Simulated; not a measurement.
# BiO: band structure with LDA

BiO:

```xyz
2
Lattice="1.9999 1.1546 3.1223 -1.9999 1.1546 3.1223 0.0000 -2.3093 3.1223" Properties=species:S:1:pos:R:3 pbc="T T T"
Bi    0.0000    0.0000    0.0681
O     0.0000    0.0000    2.5078
```

The cell comes from a database or a generator and needn't be the stable form of this composition.

```yaml
Program: an electronic-structure code
Task: band structure
Functional: LDA
Potentials_or_basis: all-electron LAPW, scalar-relativistic
Cutoff: 295 eV (chosen from the basis error)
Basis_error_allowed: 0.001 eV/atom
k_mesh: 8 × 8 × 8
Occupations: fermi-dirac, width 0.05 eV
Spin: no spin polarisation
```

| Quantity | Value |
| --- | --- |
| Pressure | -5.0 GPa |
| Largest force | 0.044 eV/Å |
| Band gap on the k mesh | none (metal or under the smearing width) |
| Band gap along the path | 2.46 eV, direct |

Forces on the atoms (eV/Å):
```
Bi   0.000  0.000  0.044
O    0.000  0.000 -0.044
```

Stress tensor (GPa, compression positive):
```
-5.14  0.00  0.00
 0.00 -5.14  0.00
 0.00  0.00 -4.80
```

Levels at the corners of the path, in eV from the Fermi level:
```csv
point,band 24,band 25,band 26,band 27,band 28,band 29
Γ,-4.38,-4.38,-4.12,2.00,2.00,2.30
L,-4.91,-4.70,-4.61,0.19,2.42,2.74
B1,-6.06,-5.93,-2.42,0.09,0.54,2.85
```

It used 99 s of CPU time on 1 thread of Intel(R) Xeon(R) Processor @ 2.50GHz (Skylake/Cascade Lake) (shared host), which was overloaded at the time.

Caveat: spin-orbit coupling is left out, which moves the levels of the heavy elements; an odd number of electrons without spin polarisation forces a metal; a magnetic or distorted state may lie lower.
